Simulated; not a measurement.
ZrO2:

```
Zr O
1.0
     5.14870    0.00000    0.00000
     0.00000    5.20230    0.00000
    -0.84776    0.00000    5.25516
Zr O
4 8
Direct
  0.27620 0.46030 0.70900
  0.72380 0.96030 0.79100
  0.72380 0.53970 0.29100
  0.27620 0.03970 0.20900
  0.06940 0.16850 0.84630
  0.93060 0.66850 0.65370
  0.93060 0.83150 0.15370
  0.06940 0.33150 0.34630
  0.44900 0.74410 0.97920
  0.55100 0.24410 0.52080
  0.55100 0.25590 0.02080
  0.44900 0.75590 0.47920
```

Base run:

```yaml
Program: an electronic-structure code
Functional: PBE
Potentials_or_basis: built-in PAW earlier set
Cutoff: "930 eV (not typed: the program's choice for these potentials)"
k_mesh: 5 × 5 × 5
Occupations: fermi-dirac, width 0.05 eV
Spin: no spin polarisation
```

Its results: band gap on the k mesh 3.69 eV, indirect (least direct gap 3.75 eV); pressure 4.9 GPa; largest force 0.140 eV/Å.

**Question.** The run is repeated on the same cell with these changes: potentials or basis from built-in PAW earlier set to built-in PAW; cutoff from 930 eV (not typed: the program's choice for these potentials) to 420 eV (not typed: the program's choice for these potentials); hubbard terms from none to Zr d U = 1 eV; hubbard projectors from none to ortho-atomic (the default). What comes out?

**Answer.** Band gap on the k mesh 3.84 eV, indirect (least direct gap 3.90 eV); pressure 6.0 GPa; largest force 0.111 eV/Å.

Wall time of the runs with 12 atoms in the input: PBE+U band structure, 55 s; PBE band structure, 1.9 min. They ran on 2 threads of Arm Neoverse V1. Launch command: `dft run input.yaml --threads 2 --pin off --max-ram 5120MiB --backend cpu --events-out ev --progress --plain --runs-dir out`. The times give a sense of scale, and aren't a controlled comparison. The hosts were shared with other jobs. The program was a development build.
